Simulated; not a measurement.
# Sensitivity of the gradients in Ca2Ta2O7 with an O vacancy to the input

This input was run with an electronic-structure code:

```yaml
crystal:
  lattice:
    - [0.0, 5.185, 5.185]
    - [5.185, 0.0, 5.185]
    - [5.185, 5.185, 0.0]
  atoms:
    - { symbol: Ca, position: [0.625, 0.625, 0.625], spin: 0.5 }
    - { symbol: Ca, position: [0.125, 0.625, 0.625], spin: 0.5 }
    - { symbol: Ca, position: [0.625, 0.625, 0.125], spin: 0.5 }
    - { symbol: Ca, position: [0.625, 0.125, 0.625], spin: 0.5 }
    - { symbol: Ta, position: [0.125, 0.125, 0.125] }
    - { symbol: Ta, position: [0.625, 0.125, 0.125] }
    - { symbol: Ta, position: [0.125, 0.125, 0.625] }
    - { symbol: Ta, position: [0.125, 0.625, 0.125] }
    - { symbol: O, position: [0.75, 0.75, 0.75] }
    - { symbol: O, position: [0.8, 0.2, 0.2] }
    - { symbol: O, position: [0.45, 0.05, 0.45] }
    - { symbol: O, position: [0.2, 0.8, 0.8] }
    - { symbol: O, position: [0.05, 0.45, 0.05] }
    - { symbol: O, position: [0.2, 0.8, 0.2] }
    - { symbol: O, position: [0.45, 0.45, 0.05] }
    - { symbol: O, position: [0.8, 0.2, 0.8] }
    - { symbol: O, position: [0.05, 0.05, 0.45] }
    - { symbol: O, position: [0.45, 0.05, 0.05] }
    - { symbol: O, position: [0.2, 0.2, 0.8] }
    - { symbol: O, position: [0.05, 0.45, 0.45] }
    - { symbol: O, position: [0.8, 0.8, 0.2] }
magnetization:
  spin_polarized: true
total_charge: 1
kpoints:
  mp_grid: { grid: [3, 3, 3] }
scf:
  occupations: { method: fermi_dirac, width: 0.01 }
hamiltonian:
  xc: pbe
  pseudopotentials: { kind: paw }
  hubbard: { sites: [{ species: Ta, l: d, u_eff: 5.0 }], double_counting: amf }
output:
  forces: true
  stress: true
  populations: true
  efg:
    quadrupole_moments_barn: { Ca: -0.0408, Ta: 3.17, O: -0.02558 }
    contact_densities: true
  write_density: true
  write_potential: true
  elf: true
  volumetric_format: npy
```

It converged. Of its output the block on the nuclei alone is shown, without the SCF iterations, energies, forces and stress (one atom of each set):

```
--- PAW observables at the nuclei: V_zz in 10²¹ V/m², potentials from the cell's mean, atoms counted from 1 ---
  atom   1  Ca V_zz =    -2.723936   η = 0.0000   by run symmetry: allowed   C_q = +2.6873 MHz
            electrostatic potential = -2218.784206 V   contact ρ = 41253.202564 e/Å³   contact ρ_s (e/Å³): all electrons +1.296346, valence +1.329613
  atom   5  Ta V_zz =   +19.424831   η = 0.0000   by run symmetry: allowed   C_q = +1488.9183 MHz
            electrostatic potential = -14486.621914 V   contact ρ = 8154543.855506 e/Å³   contact ρ_s (e/Å³): all electrons -0.019291, valence -0.009067
  atom   9  O  V_zz =    +0.000000   η = 0.0000   by run symmetry: forbidden   C_q = -0.0000 MHz
            electrostatic potential = -628.018721 V   contact ρ = 2157.142940 e/Å³   contact ρ_s (e/Å³): all electrons +0.192635, valence +0.227065
  atom  10  O  V_zz =    -1.791817   η = 0.0811   by run symmetry: allowed   C_q = +1.1083 MHz
            electrostatic potential = -625.743873 V   contact ρ = 2156.704313 e/Å³   contact ρ_s (e/Å³): all electrons +0.111904, valence +0.112252
  atom  11  O  V_zz =    -1.064762   η = 0.6563   by run symmetry: allowed   C_q = +0.6586 MHz
            electrostatic potential = -625.798450 V   contact ρ = 2156.766363 e/Å³   contact ρ_s (e/Å³): all electrons +0.020693, valence +0.021760
```

Problem. Can these gradients be trusted, and how do they compare with a run on standard settings?

Solution. As results of these settings, within the limits told below. Against the standard input the change is `hamiltonian.hubbard`: not typed → {sites: [{species: Ta, l: d, u_eff: 5.0}], double_counting: amf}. A site carries the number of its first atom; V_zz in 10²¹ V/m².

| site | atom | V_zz standard | η standard | V_zz here | η here |
| --- | --- | --- | --- | --- | --- |
| Ca | 1 | -2.69 | 0.00 | -2.72 | 0.00 |
| Ta | 5 | 19.14 | 0.00 | 19.42 | 0.00 |
| O10 | 10 | -1.51 | 0.59 | -1.79 | 0.08 |
| O11 | 11 | -0.77 | 0.07 | -1.06 | 0.66 |

The largest change of V_zz is on O11, from -0.77 to -1.06. In per cent, |V_zz| changes by +1 on Ca, +2 on Ta, +19 to +38 on O (all sites that start above 0.5). Where |V_zz| stays above 0.1, η moves most on O11, from 0.07 to 0.66. Sites without a gradient aren't listed. SCF iterations: 15 and 15.

On the reference run: The defect repeats with the cell of 21 atoms, so it feels its images: sites between two images don't show the values beside a lone defect, and zeros or small values of η there can come from the images' arrangement. Ca, O and Ta carry a gradient in the pure host already, so the values there aren't the defect's effect alone. A uniform background compensates the cell's charge. Without spin–orbit coupling the gradients at and beside Ta can be off by some per cent, at some sites by more. With these PAW files V_zz is typically within 2 to 3 % of all-electron values, but misses above 10 % occur on Ta. With a gap of 0.4 eV on this mesh, small gradients can still move by 0.1 × 10²¹ V/m² or more as the k-mesh gets denser. The cell keeps the host's lattice, where the PBE pressure is 5 GPa (in a charged cell this depends on the convention for the mean potential). The neighbours have not yet relaxed around the defect (largest force 1.3 eV/Å), so a real crystal will differ.

Timing: of two timed runs behind this (inputs of 21 atoms), the shorter took 1.8 min of wall time and the longer 2.1 min, on one thread of Arm Neoverse N1. Launch command: `dft run input.yaml --threads 1 --pin off --max-ram 3072MiB --backend cpu --events-out ev --progress --plain --runs-dir out`. The machines were shared, so the times are rough. The program was a development build.
